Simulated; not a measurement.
**YTe: frozen-core PAW against all-electron methods**

```yaml
crystal:
  lattice:
    - [0.00000, 3.08034, 3.08034]
    - [3.08034, 0.00000, 3.08034]
    - [3.08034, 3.08034, 0.00000]
  atoms:
    - { symbol: Y, position: [0.00000, 0.00000, 0.00000] }
    - { symbol: Te, position: [0.50000, 0.50000, 0.50000] }
```

Atom numbers follow the list: Y1, Te2.

The cell is the one relaxed in the Materials Project (mp-1708), not relaxed further here; entries there can be hypothetical.

Spin polarisation is left out, and whether a magnetic state lies lower isn't shown here.

Spin–orbit coupling is left out, though it moves levels of the heavy atoms by tenths of an eV or more.

Methods: DFT, PBEsol, PAW with the program's default frozen-core files, scalar-relativistic; DFT, PBEsol, all-electron PAW with datasets made for the crystal, scalar-relativistic; DFT, PBEsol, all-electron LAPW, scalar-relativistic.

For PAW: a Γ-centred 9×9×9 k mesh, Fermi–Dirac smearing of 0.08 eV, cutoff 420 eV, no spin polarisation; the PAW files were made with PBE, and the program remakes their frozen cores for this functional. The crystal-made all-electron datasets (AE datasets) take a cutoff of 240 eV at this cell. LAPW targets a basis error of 1 meV/atom. The runs share mesh, smearing and spin set-up. Plane-wave (PAW) pressures include the program's estimate of the Pulay term.

Stress and pressure are positive in compression.

Levels count from the Fermi level.

| quantity | PAW | AE datasets | LAPW |
| --- | --- | --- | --- |
| pressure (GPa) | -2.48 | -2.48 | -2.47 |
| highest filled level at Γ (eV) | -0.249 | -0.249 | -0.249 |
| lowest empty level at Γ (eV) | 0.329 | 0.328 | 0.328 |
| highest filled level at W (eV) | -4.534 | -4.533 | -4.533 |
| lowest empty level at W (eV) | 0.767 | 0.767 | 0.767 |
| highest filled level at X (eV) | -1.853 | -1.853 | -1.853 |
| lowest empty level at X (eV) | 1.214 | 1.214 | 1.214 |

Timing: 3 timed runs behind this (inputs of 2 atoms) needed 8.1 to 11 s of wall time each, on one thread of Intel Xeon 6975P-C (Granite Rapids). Launch command: `dft run input.yaml --threads 1 --pin off --max-ram 2048MiB --backend cpu --events-out ev --progress --plain --runs-dir out`. The hosts were shared, so the times are rough. The program was a development build.
